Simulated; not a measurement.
**CuAgO2: which magnetic state does the SCF reach?**

How much does the result for CuAgO2 depend on the starting moments? The same cell is run from several starts. System: CuAgO2, the deposited crystal structure (space group C2/m, primitive cell doubled); the cell holds 8 atoms. Source: COD entry 1509289; the sample's temperature and pressure aren't taken into account.

Method: DFT PBE+U, PAW, plane waves, scalar-relativistic; U − J = 4 eV on Cu d.

### 1 The starting structure

The structure is monoclinic, space group C2/m (No. 12). The conventional cell has a = 6.076 Å, b = 2.809 Å, c = 5.873 Å, α = 90.00°, β = 107.99°, γ = 90.00°. O (site symmetry m) is surrounded by 2 Cu at 1.87 Å and 1 Ag at 2.21 Å. Around Ag (site symmetry 2/m) lie 2 O at 2.21 Å. Cu (site symmetry 2/m) has 4 O at 1.87 Å as nearest neighbours.

Coordinates:

```xyz
8
Lattice="1.2243 1.4044 5.5858 1.2243 -1.4044 5.5858 6.0756 0.0000 0.0000" Properties=species:S:1:pos:R:3 pbc="T T T"
O     5.6932    0.0000    3.9045
O     3.8796    0.0000    9.4902
O     4.6445    0.0000    1.6813
O     2.8310    0.0000    7.2671
Ag    0.0000    0.0000    0.0000
Ag    4.2621    0.0000    5.5858
Cu    2.1310    0.0000    2.7929
Cu    6.3931    0.0000    8.3787
```

Atoms are counted from 1 in the order of input.yaml (Cu8 and so on).

First come: parallel moments, plain SCF; opposed moments +-, plain SCF; no spin polarisation; spin on, no moments given (the program may seed its own), plain SCF. What is tried next depends on their ends.

“Plain SCF” means no search for lower states. Ends within 0.2 meV/atom and 0.1 μB count as one state.

Site moments are integrals over atomic spheres and don't add up to the total.

### 2 Parallel moments, plain SCF

The input, input.yaml:

```yaml
crystal:
  lattice:
    - [1.22427, 1.4044, 5.58578]
    - [1.22427, -1.4044, 5.58578]
    - [6.0756, 0.0, 0.0]
  atoms:
    - { symbol: O, position: [0.3495, 0.3495, 0.7962] }
    - { symbol: O, position: [0.8495, 0.8495, 0.2962] }
    - { symbol: O, position: [0.1505, 0.1505, 0.7038] }
    - { symbol: O, position: [0.6505, 0.6505, 0.2038] }
    - { symbol: Ag, position: [0.0, 0.0, 0.0] }
    - { symbol: Ag, position: [0.5, 0.5, 0.5] }
    - { symbol: Cu, position: [0.25, 0.25, 0.25], spin: 1.0 }
    - { symbol: Cu, position: [0.75, 0.75, 0.75], spin: 1.0 }
magnetization:
  spin_polarized: true
hamiltonian:
  xc: pbe
  pseudopotentials: { kind: paw }
  hubbard: { sites: [{ species: Cu, l: d, u_eff: 4.0 }] }
basis:
  ecutwfc: 420
kpoints:
  mp_grid: { grid: [6, 6, 3] }
scf:
  occupations: { method: fermi_dirac, width: 0.02 }
  lower_state_search: "off"
output:
  forces: true
  stress: true
```

Output, shortened:

```text
basis.fft_grid_basis auto: the FFT boxes are laid along the combinations [[1, -1, 0], [0, 1, 0], [0, 0, 1]] of the cell's own vectors, 2.809, 5.888 and 6.076 Å long. The dense box has 20×40×45 points. Along the cell's own vectors, as sized, it would have 40×40×45, 2.00 times as many. [...]
O: projections on atomic orbitals take those of the free atom [He] 2s2 2p4, of charge +0.00 (hamiltonian.pseudopotentials.projection_atoms); the dataset's partial waves leave at most 1.9e-8 of an orbital's norm unspanned inside its sphere
Ag: projections on atomic orbitals take those of the free atom [Ar 3d10] 4s2 4p6 4d10 5s1, of charge +0.00 (hamiltonian.pseudopotentials.projection_atoms); the dataset's partial waves leave at most 1.2e-5 of an orbital's norm unspanned inside its sphere
Cu: projections on atomic orbitals take those of the free atom [Ne] 3s2 3p6 3d10 4s1, of charge +0.00 (hamiltonian.pseudopotentials.projection_atoms); the dataset's partial waves leave at most 2.0e-6 of an orbital's norm unspanned inside its sphere
[...]
Pseudopotentials: kind: paw
Pseudopotential: O, paw, valence charge 6, recommended cutoff 420 eV (normal), O.paw
Pseudopotential: Ag, paw, valence charge 19, recommended cutoff 420 eV (normal), Ag.paw
Pseudopotential: Cu, paw, valence charge 19, recommended cutoff 420 eV (normal), Cu.paw
Functional definition: PBE
[...]
Crystal: 8 atoms, lattice volume = 95.322 Å³
[...]
SCF iter  19: F=-30691.834172 eV  HF=-30691.834172 eV  |F-HF|=7.28e-12  |Δ(HF+E_count)|=  7.49e-10  Δρ=1.63e-7 (↑1.44e-7 ↓1.63e-7)  dr2=7.94e-11  dr2_m=7.73e-12  M=0.000 μB ∫|m|=0.000 μB  ethr=1.73e-12  ⟨swp⟩=1.0  Hψ=10526  notcnv=0
WARN: the starting moments were not kept: the SCF closed with an absolute magnetisation of 5.4e-6 μB, where they sum to 2 μB in size (2 sites). That is at most 0.1 of that sum. Measured as dr2_m measures the in/out step, that magnetisation stands 1.4e-11 eV from none, at or under the [...]
SCF converged after 19 iterations
Magnetization: 0.0000 μB (50.0000 up, 50.0000 down)
Absolute magnetization: 0.0000 μB (∫|ρ↑−ρ↓|, with the PAW one-centre terms)
Spin contamination: 0.0000 ħ² per cell (⟨S²⟩ above its minimum at these occupations)
[...]
Free energy (F): -30691.834172 eV
[...]
E sigma→0 (E₀):  -30691.833885 eV
Entropy (-TS):   -0.000574 eV (-0.072 meV/atom)
Fermi energy:    11.506268 eV
[...]
--- Forces (eV/Å), atoms counted from 1 ---
  atom   1  O     -0.05595501     0.00000000     0.58353101
  atom   2  O     -0.05595501     0.00000000     0.58353101
  atom   3  O      0.05595501     0.00000000    -0.58353101
  atom   4  O      0.05595501     0.00000000    -0.58353101
  atom   5  Ag    -0.00000000     0.00000000     0.00000000
  atom   6  Ag     0.00000000     0.00000000     0.00000000
  atom   7  Cu     0.00000000     0.00000000     0.00000000
  atom   8  Cu     0.00000000     0.00000000     0.00000000
[...]
--- Stress (GPa, compression-positive) ---
        2.591400       0.000000       2.416206
        0.000000       6.741631       0.000000
        2.416206       0.000000       3.405369
  P = ⅓ Tr σ = 4.2461 GPa (42.461 kbar)
Occupation matrices written to <dir>
```

Wall time 23 s (2 threads of an Arm CPU, shared host); peak memory 0.64 GiB.

End: non-magnetic, a gap of 0.14 eV on the k-mesh.

### 3 Opposed moments +-, plain SCF

Edit input.yaml of step 2 so:

```diff
@@ -13,3 +13,3 @@
     - { symbol: Cu, position: [0.25, 0.25, 0.25], spin: 1.0 }
-    - { symbol: Cu, position: [0.75, 0.75, 0.75], spin: 1.0 }
+    - { symbol: Cu, position: [0.75, 0.75, 0.75], spin: -1.0 }
 magnetization:
```

Output, shortened:

```text
[... 17 lines as in an earlier run ...]
Symmetry: 4 space group operations
[... 1 line as in an earlier run ...]
Magnetic group: BNS 12.63 (UNI 70), of the structure as read, at distance tolerance 4.6e-5 Å
[... 9 lines as in an earlier run ...]
Starting moments: Σ|m| = 2 μB on 2 of 8 sites
Starting magnetic order: antiferromagnet; a translation exchanges its spin sublattices: spin-degenerate at every k-point
[... 2 lines as in an earlier run ...]
the translation (0.5, 0.5, 0.5) carries every atom to within crystal.symmetry.tolerance of an atom of its element with the starting moment reversed, but both spin channels are solved: the dense FFT box has an odd point count along it
SCF iter   1: F=—  HF=-30692.345274 eV  |F-HF|=—  |Δ(HF+E_count)|=         —  Δρ=7.74e-2 (↑7.74e-2 ↓7.74e-2)  dr2=9.10e0  dr2_m=2.92e0  M=-0.000 μB ∫|m|=0.546 μB  β_m=0.30  ethr=3.10e-3  ⟨swp⟩=5.4  Hψ=13790  notcnv=0  defer=11
[...]
[... 1 line as in an earlier run ...]
[...]
spin-set hold released at iteration 7 (site moments contracting): the magnetisation degrees of freedom join the quasi-Newton model from the next iteration; the mixer history was flushed
[...]
SCF iter  20: F=-30691.834172 eV  HF=-30691.834172 eV  |F-HF|=3.57e-9  |Δ(HF+E_count)|=  5.89e-10  Δρ=1.34e-6 (↑1.34e-6 ↓1.31e-6)  dr2=4.86e-9  dr2_m=2.71e-11  M=0.000 μB ∫|m|=0.000 μB  ethr=3.34e-12  ⟨swp⟩=1.0  Hψ=11759  notcnv=0
WARN: the starting moments were not kept: the SCF closed with an absolute magnetisation of 1.4e-5 μB, where they sum to 2 μB in size (2 sites). That is at most 0.1 of that sum. Measured as dr2_m measures the in/out step, that magnetisation stands 7.4e-11 eV from none, at or under the [...]
SCF converged after 20 iterations
Magnetization: 0.0000 μB (50.0000 up, 50.0000 down)
Absolute magnetization: 0.0000 μB (∫|ρ↑−ρ↓|, with the PAW one-centre terms)
Spin contamination: 0.0000 ħ² per cell (⟨S²⟩ above its minimum at these occupations)
[...]
Free energy (F): -30691.834172 eV
[...]
E sigma→0 (E₀):  -30691.833885 eV
Entropy (-TS):   -0.000574 eV (-0.072 meV/atom)
Fermi energy:    11.506268 eV
[... 32 lines left out: energy terms, forces, stress ...]
Occupation matrices written to <dir>
```

Run time: 24 s. Hardware: 2 threads of an Arm CPU, shared host; peak memory 0.65 GiB.

This is the state of step 2 again (non-magnetic), after 20 iterations.

### 4 No spin polarisation

Edit input.yaml of step 3 so:

```diff
@@ -12,6 +12,4 @@
     - { symbol: Ag, position: [0.5, 0.5, 0.5] }
-    - { symbol: Cu, position: [0.25, 0.25, 0.25], spin: 1.0 }
-    - { symbol: Cu, position: [0.75, 0.75, 0.75], spin: -1.0 }
-magnetization:
-  spin_polarized: true
+    - { symbol: Cu, position: [0.25, 0.25, 0.25] }
+    - { symbol: Cu, position: [0.75, 0.75, 0.75] }
 hamiltonian:
```

Output, shortened:

```text
[... 16 lines as in an earlier run ...]
Bands: 58, of which v1, the nominal top of the filled ones, is band 50 counted from 1 (49 counted from 0)
[... 10 lines as in an earlier run ...]
[...]
[... 2 lines as in an earlier run ...]
SCF iter   1: F=—  HF=-30692.096844 eV  |F-HF|=—  |Δ(HF+E_count)|=         —  Δρ=9.10e-2  dr2=6.09e0  ethr=3.10e-3  ⟨swp⟩=5.4  Hψ=6087  notcnv=0
[...]
SCF iter  12: F=-30691.834172 eV  HF=-30691.834172 eV  |F-HF|=3.27e-10  |Δ(HF+E_count)|=  9.46e-11  Δρ=3.45e-6  dr2=1.31e-8  ethr=1.00e-10  ⟨swp⟩=4.0  Hψ=5834  notcnv=0
[...]
SCF converged after 12 iterations
Free energy (F): -30691.834172 eV
[...]
E sigma→0 (E₀):  -30691.833885 eV
Entropy (-TS):   -0.000574 eV (-0.072 meV/atom)
Fermi energy:    11.506273 eV
[... 32 lines left out: energy terms, forces, stress ...]
Occupation matrices written to <dir>
```

It took 8.6 s on 2 threads of an Arm CPU, shared host; peak memory 0.55 GiB.

Nothing new: the 12 iterations lead to the state found in step 2 (non-magnetic).

### 5 Spin on, no moments given (the program may seed its own), plain SCF

Edit input.yaml of step 4 so:

```diff
@@ -28 +28,3 @@
   stress: true
+magnetization:
+  spin_polarized: true
```

Output, shortened:

```text
[... 16 lines as in an earlier run ...]
Bands: 60, of which v1, the nominal top of the filled ones, is band 50 counted from 1 (49 counted from 0)
[... 13 lines as in an earlier run ...]
SCF iter   1: F=—  HF=-30692.575098 eV  |F-HF|=—  |Δ(HF+E_count)|=         —  Δρ=4.96e-2 (↑4.96e-2 ↓4.96e-2)  dr2=8.46e0  dr2_m=0.00e0  M=0.000 μB ∫|m|=0.000 μB  β_m=0.30  ethr=3.10e-3  ⟨swp⟩=5.4  Hψ=6455  notcnv=0
[...]
[... 1 line as in an earlier run ...]
[...]
SCF iter  17: F=-30691.834172 eV  HF=-30691.834172 eV  |F-HF|=2.29e-8  |Δ(HF+E_count)|=   1.14e-6  Δρ=4.68e-6 (↑4.68e-6 ↓4.68e-6)  dr2=8.60e-8  dr2_m=0.00e0  M=0.000 μB ∫|m|=0.000 μB  ethr=1.00e-10  ⟨swp⟩=3.0  Hψ=7384  notcnv=0
[...]
this state was not tested for a lower state beside it, because too few of the mixer's solves of this state at the end of the SCF gave a reading for the test (the SCF was short, the solves that were read can be of a state that the SCF has left, the mixer's history had been emptied shortly [...]
SCF converged after 17 iterations
Magnetization: 0.0000 μB (50.0000 up, 50.0000 down)
Absolute magnetization: 0.0000 μB (∫|ρ↑−ρ↓|)
Spin contamination: 0.0000 ħ² per cell (⟨S²⟩ above its minimum at these occupations)
Per-site moments (μB) at R_I (Å): [(0.0, 0.7698228957161308), (0.0, 0.7698228957161314), (0.0, 0.769822895716131), (0.0, 0.7698228957161312), (0.0, 0.910761093036477), (0.0, 0.9107610930364772), (0.0, 0.7698228957161312), (0.0, 0.7698228957161308)]
Free energy (F): -30691.834172 eV
[...]
E sigma→0 (E₀):  -30691.833885 eV
Entropy (-TS):   -0.000574 eV (-0.072 meV/atom)
Fermi energy:    11.506263 eV
[... 32 lines left out: energy terms, forces, stress ...]
Occupation matrices written to <dir>
```

Run time: 16 s. Hardware: 2 threads of an Arm CPU, shared host; peak memory 0.65 GiB.

Nothing new: the 17 iterations lead to the state found in step 2 (non-magnetic).

[end of part 1 of 2]
